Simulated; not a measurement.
# NbRu (Pm-3m): further runs

Runs on NbRu. Level: LDA. Tasks: single point, equation of state.

Program: an electronic-structure code. These are calculated values, not measurements. Logs are shortened: lines on timing, memory, paths and dates and some standing lists are left out, and cuts for length are marked.

## 1. Starting point

The structure is cubic, space group Pm-3m (No. 221). Conventional cell: a = 3.184 Å, b = 3.184 Å, c = 3.184 Å, α = 90.00°, β = 90.00°, γ = 90.00°. Ru (site symmetry m-3m) is surrounded by 8 Nb at 2.76 Å. Nb (site symmetry m-3m) has 8 Ru at 2.76 Å as nearest neighbours.

## 2. Single point, LDA, 15.17 Å³/atom (volume scaled by 0.94)

File input.yaml:

```yaml
crystal:
  lattice:
    - [3.1190021702, 0.0, 0.0]
    - [0.0, 3.1190021702, 0.0]
    - [0.0, 0.0, 3.1190021702]
  atoms:
    - { symbol: Ru, position: [0.5, 0.5, 0.5] }
    - { symbol: Nb, position: [0.0, 0.0, 0.0] }
kpoints:
  mp_grid: { grid: [8, 8, 8] }
scf:
  occupations: { method: fermi_dirac, width: 0.05 }
hamiltonian:
  xc: lda
  pseudopotentials: { kind: all_electron, lapw: { basis_error: 0.001 } }
output:
  forces: true
  stress: true
  eigenvalues: true
```

Potentials or basis: all-electron LAPW, scalar-relativistic.

The run is started by

```sh
$ dft run input.yaml --threads 1 --pin off --max-ram 3072MiB --backend cpu --events-out ev --progress --plain --runs-dir out
```

The program printed:

```text
Warning: RAYON_NUM_THREADS=1 ignored (pool sized by the plan → 1); use --threads N
LAPW: plane waves up to 8.225 Å⁻¹, error target 1.0e-3 eV per atom; small_component_spin mean_spin; Nb in spheres of 1.323 Å, 29 of its electrons in bands, Dirac shells []; Ru in spheres of 1.378 Å, 26 of its electrons in bands, Dirac shells [] (how accurate: hamiltonian.pseudopotentials.lapw.basis_error, Limitations)
Engine: dft, x86_64-unknown-linux-gnu
Pseudopotentials: kind: all_electron
Pseudopotential: Ru, LAPW, valence charge 26, lapw/all_electron/scalar/gaussian/Ru, Koelling and Harmon's equation, gaussian nucleus
Pseudopotential: Nb, LAPW, valence charge 29, lapw/all_electron/scalar/gaussian/Nb, Koelling and Harmon's equation, gaussian nucleus
Functional definition: SPW92
  exchange = slater_x
  correlation = pw_c
Crystal: 2 atoms, lattice volume = 30.342 Å³
Basis set: ecut = 257.7557274518386 eV, 257 PW (Γ), exchange–correlation at level 2
Bands: 33, of which v1, the nominal top of the filled ones, is band 28 counted from 1 (27 counted from 0)
Symmetry: 48 space group operations
Space group: Pm-3m (ITA 221), of the structure as read, at distance tolerance 3.1e-5 Å
k-points: 35 of 512
Non-local potential: Ru, projectors of the file, none
Non-local potential: Nb, projectors of the file, none
Initial density: superposition of atomic densities (chi_scale 0.1, normalization cell, long waves kept (reshape's long-wave potential 0.00 eV rms))
Initial wavefunctions: plane waves of lowest kinetic energy (no species holds an atomic orbital)
Functional: x = slater, c = lda
iter 1 solved again at ethr=1.44e-3 eV; its pass at ethr=1.00e-1 eV (dr2=7.93e-1 eV) is discarded
SCF iter   1: F=—  HF=-227012.528463 eV  |F-HF|=—  |Δ(HF+E_count)|=         —  Δρ=5.32e-2  dr2=7.94e-1  ethr=1.44e-3  ⟨swp⟩=2.1  Hψ=7210  notcnv=0
preconditioner: auto → Kerker (q_TF=auto, 3.013 Å⁻¹)  [metal: Δε(μ)=0.042 eV  Ē_g=6.646 eV  σ=0.050 eV  W_gap=0.21  n_scr=18 (ndim 8)  ℏωp=24.3 eV  f_vac=0.000  D(μ)=3.03/eV (n_scr^D=32)]
SCF iter   2: F=—  HF=-227011.636220 eV  |F-HF|=—  |Δ(HF+E_count)|=   8.92e-1  Δρ=4.77e-2  dr2=1.29e0  ethr=1.44e-3  ⟨swp⟩=2.0  Hψ=3598  notcnv=0
SCF iter   3: F=—  HF=-227011.878159 eV  |F-HF|=—  |Δ(HF+E_count)|=   2.42e-1  Δρ=5.05e-2  dr2=1.16e0  ethr=1.44e-3  ⟨swp⟩=2.0  Hψ=3203  notcnv=0  recentre
SCF iter   4: F=—  HF=-227011.384159 eV  |F-HF|=—  |Δ(HF+E_count)|=   4.94e-1  Δρ=1.54e-2  dr2=1.15e-1  ethr=1.44e-3  ⟨swp⟩=2.0  Hψ=3185  notcnv=0
iter 5 solved again at ethr=4.74e-6 eV; its pass at ethr=2.09e-4 eV (dr2=2.61e-3 eV) is discarded
SCF iter   5: F=—  HF=-227011.371371 eV  |F-HF|=—  |Δ(HF+E_count)|=         —  Δρ=3.58e-3  dr2=2.61e-3  ethr=4.74e-6  ⟨swp⟩=2.0  Hψ=5864  notcnv=0
the basis was enlarged: its passes take 241.4 KiB over the memory plan, 1 of 1 planned eigensolver slots
SCF iter   6: F=—  HF=-227011.370862 eV  |F-HF|=—  |Δ(HF+E_count)|=   5.09e-4  Δρ=1.43e-3  dr2=1.11e-3  ethr=4.74e-6  ⟨swp⟩=2.0  Hψ=3482  notcnv=0
SCF iter   7: F=—  HF=-227011.370751 eV  |F-HF|=—  |Δ(HF+E_count)|=   1.12e-4  Δρ=6.76e-4  dr2=2.61e-4  ethr=2.02e-6  ⟨swp⟩=2.0  Hψ=3482  notcnv=0
SCF iter   8: F=—  HF=-227011.370703 eV  |F-HF|=—  |Δ(HF+E_count)|=   4.79e-5  Δρ=6.99e-5  dr2=1.19e-6  ethr=4.75e-7  ⟨swp⟩=2.0  Hψ=3482  notcnv=0
SCF iter   9: F=—  HF=-227011.370702 eV  |F-HF|=—  |Δ(HF+E_count)|=   3.54e-7  Δρ=3.86e-5  dr2=7.90e-7  ethr=2.16e-9  ⟨swp⟩=2.0  Hψ=3482  notcnv=0
SCF iter  10: F=—  HF=-227011.370702 eV  |F-HF|=—  |Δ(HF+E_count)|=   1.28e-7  Δρ=2.32e-5  dr2=2.99e-7  ethr=1.44e-9  ⟨swp⟩=2.0  Hψ=3482  notcnv=0
SCF iter  11: F=-227011.370702 eV  HF=-227011.370702 eV  |F-HF|=1.20e-8  |Δ(HF+E_count)|=   5.08e-8  Δρ=4.60e-6  dr2=7.42e-9  ethr=5.43e-10  ⟨swp⟩=2.0  Hψ=3482  notcnv=0
SCF 1 converged in 11 iterations: F = -227011.370702 eV  dr2 = 7.42e-9
SCF converged after 11 iterations
Free energy (F): -227011.370702 eV
Harris-Foulkes:  -227011.370702 eV  (|F-HF|=1.20e-8)
Internal energy: -227011.341682 eV  (E = F + TS)
E sigma→0 (E₀):  -227011.356192 eV
Entropy (-TS):   -0.029020 eV (-14.510 meV/atom)
Fermi energy:    24.052292 eV
--- Per-component energies (eV) ---
  E_band       = -6120.211757
  E_kinetic    = 235446.790890
  E_xc         = -6649.663730
  E_electrostatic = -455808.468842  (all electrons and nuclei)
  E_smearing   = -0.029020  (= −TS)
  E_closure    = 0.000000  (closes the sum)
  E_atoms      = -226989.113989  (free atoms, spherical and without spin; not in F)
  Σ components = -227011.370702   (vs F -227011.370702, Δ=0.00e0)
  Basis errors (estimates in eV, not in F): energy 2.6e-4 per atom: plane waves 2.2e-4 (1.1e-4 summed), levels above the bands 7.9e-76, relativity 5.9e-9, radial functions 4.2e-5, core shells 1.2e-6; eigenvalues (radial functions only) 2.0e-6; not estimated: angular momenta, meshes, grids; target (lapw.basis_error) 1.0e-3; muffin-tin radii Nb 1.323 Å, Ru 1.378 Å
--- Forces (eV/Å), atoms counted from 1 ---
  atom   1  Ru    -0.00000000    -0.00000000     0.00000000
  atom   2  Nb    -0.00000000     0.00000000     0.00000000
  max |Σ_I F_I| component: 1.26e-29 eV/Å
--- Stress (GPa, compression-positive) ---
        0.285955       0.000000       0.000000
        0.000000       0.285955       0.000000
        0.000000       0.000000       0.285955
  P = ⅓ Tr σ = 0.2860 GPa (2.860 kbar)
--- Band table (eV; the first three rows and the last of 35) ---
  k-point 0: bands = ["-319.1182", "-319.1182", "-319.1182", "-246.0370", "-246.0370", "-245.9992", "-245.9992", "-245.9992", "-169.3771", "-169.3771", "-169.3698", "-169.3698", "-169.3698", "-48.9554", "-31.3093", "-18.9988", "-18.9988", "-18.9988", "-7.2277", "-7.2277", "-7.2277", "16.2304", "17.9004", "17.9004", "21.5939", "21.5939", "21.5939", "24.9185", "24.9185", "27.7322", "27.7322", "27.7322", "32.7272"]
  k-point 1: bands = ["-319.1182", "-319.1182", "-319.1182", "-246.0370", "-246.0370", "-245.9992", "-245.9992", "-245.9992", "-169.3771", "-169.3771", "-169.3698", "-169.3698", "-169.3698", "-48.9540", "-31.3049", "-19.0144", "-18.9960", "-18.9960", "-7.3021", "-7.2273", "-7.2273", "16.5815", "18.0751", "18.1929", "21.5718", "21.5718", "21.7128", "24.5131", "25.0666", "26.8490", "26.8490", "27.4855", "31.7941"]
  k-point 2: bands = ["-319.1182", "-319.1182", "-319.1182", "-246.0370", "-246.0370", "-245.9992", "-245.9992", "-245.9992", "-169.3771", "-169.3771", "-169.3698", "-169.3698", "-169.3698", "-48.9505", "-31.2943", "-19.0518", "-18.9890", "-18.9890", "-7.4782", "-7.2262", "-7.2262", "17.5363", "18.5847", "18.9307", "21.5587", "21.5587", "22.0397", "23.4902", "25.3791", "25.3791", "25.4013", "26.8639", "29.9750"]
  k-point 34: bands = ["-319.1182", "-319.1182", "-319.1182", "-246.0370", "-246.0370", "-245.9992", "-245.9992", "-245.9992", "-169.3771", "-169.3771", "-169.3698", "-169.3698", "-169.3698", "-48.9278", "-31.1936", "-19.0975", "-19.0975", "-19.0975", "-7.6241", "-7.6241", "-7.6241", "20.4511", "20.4511", "20.4511", "20.9832", "20.9832", "20.9832", "23.8717", "23.8717", "27.6565", "27.6565", "31.3475", "34.3804"]
```

It took 3.8 s on 1 thread of AMD EPYC 9R45 (Zen 5), shared host; peak memory 0.34 GiB.

What came out:

- Free energy: -227011.3707 eV
- Pressure: 0.3 GPa
- Band gap on the k mesh: none (metal or under the smearing width)

## 3. Single point, LDA, 15.49 Å³/atom (volume scaled by 0.96)

input.yaml, as its differences from that of step 2:

```diff
@@ -2,5 +2,5 @@
   lattice:
-    - [3.1190021702, 0.0, 0.0]
-    - [0.0, 3.1190021702, 0.0]
-    - [0.0, 0.0, 3.1190021702]
+    - [3.1409676979, 0.0, 0.0]
+    - [0.0, 3.1409676979, 0.0]
+    - [0.0, 0.0, 3.1409676979]
   atoms:
```

Potentials or basis: all-electron LAPW, scalar-relativistic.

The run is started by

```sh
$ dft run input.yaml --threads 1 --pin off --max-ram 3072MiB --backend cpu --events-out ev --progress --plain --runs-dir out
```

Run time: 3.5 s. Hardware: 1 thread of AMD EPYC 9R45 (Zen 5), shared host; peak memory 0.37 GiB.

It converged, with:

| Property | Result |
| --- | --- |
| Free energy | -227011.3609 eV |
| Pressure | -5.1 GPa |
| Band gap on the k mesh | none (metal or under the smearing width) |

## 4. Single point, LDA, 15.82 Å³/atom (volume scaled by 0.98)

input.yaml, as its differences from that of step 3:

```diff
@@ -2,5 +2,5 @@
   lattice:
-    - [3.1409676979, 0.0, 0.0]
-    - [0.0, 3.1409676979, 0.0]
-    - [0.0, 0.0, 3.1409676979]
+    - [3.1626302286, 0.0, 0.0]
+    - [0.0, 3.1626302286, 0.0]
+    - [0.0, 0.0, 3.1626302286]
   atoms:
```

The run is started by

```sh
$ dft run input.yaml --threads 1 --pin off --max-ram 3072MiB --backend cpu --events-out ev --progress --plain --runs-dir out
```

It took 3.7 s on 1 thread of AMD EPYC 9R45 (Zen 5), shared host; peak memory 0.37 GiB.

It converged, with:

| Quantity | Value |
| --- | --- |
| Free energy | -227011.3306 eV |
| Pressure | -9.9 GPa |
| Band gap on the k mesh | none (metal or under the smearing width) |

## 5. Single point, LDA, 16.14 Å³/atom

input.yaml, as its differences from that of step 4:

```diff
@@ -2,5 +2,5 @@
   lattice:
-    - [3.1626302286, 0.0, 0.0]
-    - [0.0, 3.1626302286, 0.0]
-    - [0.0, 0.0, 3.1626302286]
+    - [3.184, 0.0, 0.0]
+    - [0.0, 3.184, 0.0]
+    - [0.0, 0.0, 3.184]
   atoms:
```

The run is started by

```sh
$ dft run input.yaml --threads 1 --pin off --max-ram 3072MiB --backend cpu --events-out ev --progress --plain --runs-dir out
```

It took 3.8 s on 1 thread of AMD EPYC 9R45 (Zen 5), shared host; peak memory 0.37 GiB.

It converged, with:

- Free energy: -227011.2821 eV
- Pressure: -14.1 GPa
- Band gap on the k mesh: none (metal or under the smearing width)

## 6. Single point, LDA, 16.46 Å³/atom (volume scaled by 1.02)

input.yaml, as its differences from that of step 5:

```diff
@@ -2,5 +2,5 @@
   lattice:
-    - [3.184, 0.0, 0.0]
-    - [0.0, 3.184, 0.0]
-    - [0.0, 0.0, 3.184]
+    - [3.2050867072, 0.0, 0.0]
+    - [0.0, 3.2050867072, 0.0]
+    - [0.0, 0.0, 3.2050867072]
   atoms:
```

Potentials or basis: all-electron LAPW, scalar-relativistic.

The run is started by

```sh
$ dft run input.yaml --threads 1 --pin off --max-ram 3072MiB --backend cpu --events-out ev --progress --plain --runs-dir out
```

It took 3.7 s on 1 thread of AMD EPYC 9R45 (Zen 5), shared host; peak memory 0.37 GiB.

The run converged. Its results:

* Free energy: -227011.2172 eV
* Pressure: -18.0 GPa
* Band gap on the k mesh: none (metal or under the smearing width)

## 7. Single point, LDA, 16.79 Å³/atom (volume scaled by 1.04)

input.yaml, as its differences from that of step 6:

```diff
@@ -2,5 +2,5 @@
   lattice:
-    - [3.2050867072, 0.0, 0.0]
-    - [0.0, 3.2050867072, 0.0]
-    - [0.0, 0.0, 3.2050867072]
+    - [3.2258995418, 0.0, 0.0]
+    - [0.0, 3.2258995418, 0.0]
+    - [0.0, 0.0, 3.2258995418]
   atoms:
```

The run is started by

```sh
$ dft run input.yaml --threads 1 --pin off --max-ram 3072MiB --backend cpu --events-out ev --progress --plain --runs-dir out
```

It took 3.5 s on 1 thread of AMD EPYC 9R45 (Zen 5), shared host; peak memory 0.36 GiB.

Results (log left out):

```yaml
Free_energy: -227011.1378 eV
Pressure: -21.4 GPa
Band_gap_on_the_k_mesh: none (metal or under the smearing width)
```

## 8. Single point, LDA, 17.11 Å³/atom (volume scaled by 1.06)

input.yaml, as its differences from that of step 7:

```diff
@@ -2,5 +2,5 @@
   lattice:
-    - [3.2258995418, 0.0, 0.0]
-    - [0.0, 3.2258995418, 0.0]
-    - [0.0, 0.0, 3.2258995418]
+    - [3.2464472266, 0.0, 0.0]
+    - [0.0, 3.2464472266, 0.0]
+    - [0.0, 0.0, 3.2464472266]
   atoms:
```

The run is started by

```sh
$ dft run input.yaml --threads 1 --pin off --max-ram 3072MiB --backend cpu --events-out ev --progress --plain --runs-dir out
```

Run time: 3.9 s. Hardware: 1 thread of AMD EPYC 9R45 (Zen 5), shared host; peak memory 0.37 GiB.

Results (log left out):

| Item | Value |
| --- | --- |
| Free energy | -227011.0455 eV |
| Pressure | -24.4 GPa |
| Band gap on the k mesh | none (metal or under the smearing width) |

## 9. Equation of state, LDA

Potentials or basis: all-electron LAPW, scalar-relativistic.

No new run: the results of the series are fitted here.

Results:

- Equilibrium volume: 15.19 Å³/atom (rough: see the caveat)
- Bulk modulus: 265 GPa (rough)

Energy against volume, from the lowest point:
```
volume (Å³/atom)  energy (meV/atom)
          15.171               0.00
          15.494               4.92
          15.817              20.06
          16.139              44.32
          16.462              76.74
          16.785             116.43
          17.108             162.61
```

Caveat: the minimum lies near or beyond the end of the volumes run.
